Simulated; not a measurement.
**Elastic constants of AlGaN$_{2}$ at 5 GPa (stress–strain coefficients): input and output**

Computed with DFT PBE, scalar-relativistic, plane waves, PAW.

Launched with:
```bash
dft run input.yaml --threads 1 --pin off --max-ram 3072MiB --backend cpu --events-out ev --progress --plain --runs-dir out
```

Input (bare energies are in eV):
```yaml
crystal:
  lattice:
    - [3.1415586334, 0.0, 0.0]
    - [0.0, 3.1415586334, 0.0]
    - [0.0, 0.0, 4.423482983]
  atoms:
    - { symbol: Al, position: [0.5, 0.5, 0.5] }
    - { symbol: Ga, position: [0.0, 0.0, 0.0] }
    - { symbol: "N", position: [0.5, 0.0, 0.738278007] }
    - { symbol: "N", position: [0.0, 0.5, 0.261721993] }
basis:
  ecutwfc: 420
kpoints:
  mp_grid: { grid: [8, 8, 6] }
hamiltonian:
  xc: pbe
scf:
  occupations: { method: fixed }
output:
  forces: true
  stress: true
  eigenvalues: true
  polarization: {}
elastic:
  mode: relaxed_ion
  stencil: two_point
```

From the output:
```
--- Elastic constants: 4 strain directions × 2 members + reference (group order 8) ---
  dense FFT box of the reference and of every strained cell: 24×24×30
  strains applied: 11, 33, 23, 12; error gains: componentwise 1.00 (the most a stress slope's error grows in a printed constant), spectral 1.41 (1 for all six strains in a standard setting)
  reference relaxed by the batch: 3 steps; max|allowed force component| 6.35e-4 eV/Å at the deck's positions, 1.01e-7 at the last accepted step, 2.75e-8 by the solve of record
  largest displacement 2.6e-5 Å; the constants are those of the deck's cell at these positions:
  atoms:
    - { symbol: Al, position: [0.5, 0.5, 0.5000000000000001] }
    - { symbol: Ga, position: [-3.113140367606877e-35, 0.0, -9.574276090920551e-23] }
    - { symbol: N, position: [0.5, 0.0, 0.7382722117722182] }
    - { symbol: N, position: [-2.264852587212442e-22, 0.5, 0.261727788227782] }
  C = ∂σ_k/∂η_j (tension-positive GPa; Voigt order 11 22 33 23 13 12):
       391.556     59.732    161.441      0.000      0.000      0.000
        59.732    391.556    161.441     -0.000      0.000      0.000
       161.354    161.354    281.765      0.000      0.000      0.000
        -0.000      0.000     -0.000    162.401     -0.000     -0.000
         0.000     -0.000      0.000     -0.000    162.401      0.000
        -0.000     -0.000      0.000      0.000      0.000     63.611
  reference stress σ⁰ (GPa):     -4.996     -4.996     -4.988     -0.000     -0.000     -0.000
  C* (energy form; C + prestress term) asymmetry max|C*_kj − C*_jk| = 7.806e-2 GPa — a small one proves nothing (zero by symmetry where the batch's group is 432, −43m or m−3m); a large one is finite-difference/SCF noise where every solve ...
  moduli (Voigt/Reuss/Hill, GPa): K = 203.33/203.29/203.31   G = 123.17/99.37/111.27   E = 282.31   ν = 0.269
  mechanically stable: yes (min eigenvalue of sym C = 63.61 GPa)
  e, the proper piezoelectric tensor (elastic.mode: relaxed_ion; C/m²; rows x y z; Voigt order 11 22 33 23 13 12):
       0.00000   -0.00000   -0.00000    0.00000   -0.47698   -0.00000
      -0.00000   -0.00000    0.00000    0.47698    0.00000   -0.00000
      -0.52635    0.52635    0.00000    0.00000   -0.00000    0.00000
  ±, each entry's uncertainty from the finite density of the strings (C/m²), an estimate: the size of the correction for it that the entry includes:
       0.00000    0.00000    0.00000    0.00000    0.00548    0.00000
       0.00000    0.00000    0.00000    0.00548    0.00000    0.00000
       0.00626    0.00626    0.00000    0.00000    0.00000    0.00000
  the group's symmetry takes up to 3.5e-8 C/m² out of the measured responses: error of the strings' finite density and of the mesh across them, as far as it breaks the symmetry (raise kpoints.mp_grid and any string_points); the largest step ...
  strain η (Voigt 11):  stress-route row diagonal C_11 = 391.56 GPa, energy-path curvature d²(F+E_count+ΔE)/dδ²/Ω₀ = 390.80 GPa
         δ    σ_11 (GPa) F (eV) n_scf n_hpsi n_pw
    -2.000e-3      -5.7827       -5092.0900174      10   32030    888   relax 6 steps, max|allowed force component| 3.62e-6 eV/Å
     2.000e-3      -4.2164       -5092.0954500      10   31994    888   relax 5 steps, max|allowed force component| 2.04e-5 eV/Å
  strain η (Voigt 33):  stress-route row diagonal C_33 = 281.77 GPa, energy-path curvature d²(F+E_count+ΔE)/dδ²/Ω₀ = 281.73 GPa
         δ    σ_33 (GPa) F (eV) n_scf n_hpsi n_pw
    -2.000e-3      -5.5516       -5092.0900074      10   19001    888   relax 3 steps, max|allowed force component| 1.46e-7 eV/Å
     2.000e-3      -4.4245       -5092.0954882      10   19126    888   relax 3 steps, max|allowed force component| 7.06e-8 eV/Å
  strain η (Voigt 23):  stress-route row diagonal C_44 = 162.40 GPa, energy-path curvature d²(F+E_count+ΔE)/dδ²/Ω₀ = 164.97 GPa
         δ    σ_23 (GPa) F (eV) n_scf n_hpsi n_pw
    -2.000e-3      -0.3248       -5092.0928341      10   40800    888   relax 5 steps, max|allowed force component| 8.37e-6 eV/Å
     2.000e-3       0.3248       -5092.0928341      10   40791    888   relax 5 steps, max|allowed force component| 8.35e-6 eV/Å
  strain η (Voigt 12):  stress-route row diagonal C_66 = 63.61 GPa, energy-path curvature d²(F+E_count+ΔE)/dδ²/Ω₀ = 66.33 GPa
         δ    σ_12 (GPa) F (eV) n_scf n_hpsi n_pw
    -2.000e-3      -0.1272       -5092.0928904      10   26395    888   relax 1 steps, max|allowed force component| 1.68e-6 eV/Å
     2.000e-3       0.1272       -5092.0928904      10   26408    888   relax 1 steps, max|allowed force component| 1.66e-6 eV/Å
--- Formal polarisation (Berry phase): one branch of a lattice of values; only differences between neighbouring runs are physical ---
  axis mesh electronic ionic p = total spread (rad) least overlap resolved gap  δp at fixed H ≤   (phases in cycles; p mod 1; gap in eV; gap and δp judge the states as solved, not the mesh's step, its ...
  b1    8×8×6           0.00000000     4.00000000     4.00000000      0.000000         0.9060        2.8332           3.1e-6
  b2    8×8×6          -0.00000000     4.00000000     4.00000000      0.000000         0.9060        2.8332           3.1e-6
  b3    8×8×6           0.00000000     6.50000000     6.50000000      0.093679         0.9217        2.8332           2.2e-6
  quantum along a1:   0.07195989 e/Å² =   115.292449 µC/cm²
  quantum along a2:   0.07195989 e/Å² =   115.292449 µC/cm²
  quantum along a3:   0.10132338 e/Å² =   162.337949 µC/cm²
  P = (  0.28783955,   0.28783955,   0.65860196) e/Å² = (  461.169795,   461.169795,  1055.196668) µC/cm²  (mod the quanta)
```

Time: 4.5 min on 1 thread of Intel(R) Xeon(R) Platinum 8375C CPU @ 2.90GHz (Ice Lake), with other jobs on the host, peak memory 0.5 GiB.

Other phases may be more stable at this pressure.